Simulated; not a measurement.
**ZnCu2SnS4: Sn-119 Mössbauer parameters**

Cell: a measured structure from the Crystallography Open Database (COD).

Space group I-4 (No. 82); a = 5.4342, c = 10.8496 Å.

```
site  Wyckoff  site symmetry       x       y       z
  Zn       2d           -4..  0.5000  0.0000  0.2500
 Cu2       2a           -4..  0.0000  0.0000  0.0000
 Cu3       2c           -4..  0.0000  0.5000  0.2500
  Sn       2b           -4..  0.0000  0.0000  0.5000
   S       8g              1  0.7562  0.2434  0.1282
```

One atom of each set is listed; the run and its k-mesh use a cell of 8 atoms with edges of 6.65, 6.65, 6.65 Å.

Method: Kohn–Sham DFT, PBE, plane waves and PAW, scalar-relativistic, 420 eV cutoff, Γ-centred 7×7×7 k-points, Fermi–Dirac smearing 0.02 eV.

Isomer shifts (against SnO₂) follow from the electron density at the nucleus, δ = α(ρ − ρ₀), with α = 0.099 mm s⁻¹ a₀³ and ρ₀ = 183191.44 a₀⁻³ from a line fitted to 8 measured compounds at this level of theory (rms miss 0.12 mm/s). ΔE_Q = ½eQV_zz(1 + η²/3)^½ with Q = -0.132 b for the 23.9 keV state.

(1) Where do the absorption lines lie?

Answers

(1) Sn (1 atom a cell): δ = 1.54, |ΔE_Q| = 0.07 mm/s, a doublet too narrow to resolve, seen as one line at 1.54 mm/s.

The largest force is 0.6 eV/Å, so the atoms aren't at the calculated equilibrium and relaxing them would move these values. Without spin–orbit coupling (the program notes it for Sn) the gradients can shift by some per cent, and by up to a factor of two, as the program warns. With a gap of 0.3 eV on this mesh, small gradients can still move by 0.1 × 10²¹ V/m² or more as the k-mesh gets denser.

Time and hardware: the run behind this (8 atoms in its input) took 88 s of wall time on one thread of Arm Neoverse V1, with a peak memory of 0.62 GiB. Launch command: `dft run input.yaml --threads 1 --pin off --max-ram 3072MiB --backend cpu --events-out ev --progress --plain --runs-dir out`. The host was shared, and the program was a development build.
